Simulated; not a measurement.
A plane-wave DFT run (scalar-relativistic PAW potentials unless the input names others): input and command.

```yaml
crystal:
  lattice:
    - [3.8109987816, 0.0, 0.0]
    - [-1.9054993908, 3.3004217586, 0.0]
    - [0.0, 0.0, 6.234]
  atoms:
    - { symbol: Zn, position: [0.3333333333, 0.6666666667, 0.0] }
    - { symbol: Zn, position: [0.6666666667, 0.3333333333, 0.5] }
    - { symbol: S, position: [0.3333333333, 0.6666666667, 0.4331231954] }
    - { symbol: S, position: [0.6666666667, 0.3333333333, 0.885] }
basis:
  ecutwfc: 420
kpoints:
  mp_grid: { grid: [12, 12, 6] }
hamiltonian:
  xc: pbe
scf:
  max_iter: 60
output:
  forces: true
  eigenvalues: true
  stress: true
```

```bash
dft run input.yaml --threads 2 --pin off --max-ram 5120MiB --backend cpu --events-out ev --progress --plain --runs-dir out
```

Problem. Will this input run?

Solution. The program refuses it, because of no occupation method (scf.occupations: {"method": "gaussian", "width": 0.05} → not typed). With the sound run's settings it is accepted.

Abridged log:
```
Error: YAML parse error: `scf.occupations.method` is required: fixed only where the cell keeps a band gap throughout the run, explicit beside scf.occupations.values (under evaluate: without them), else a smearing such as fermi_dirac (scf.occupations.width is optional; its entry in the input reference gives the default)
```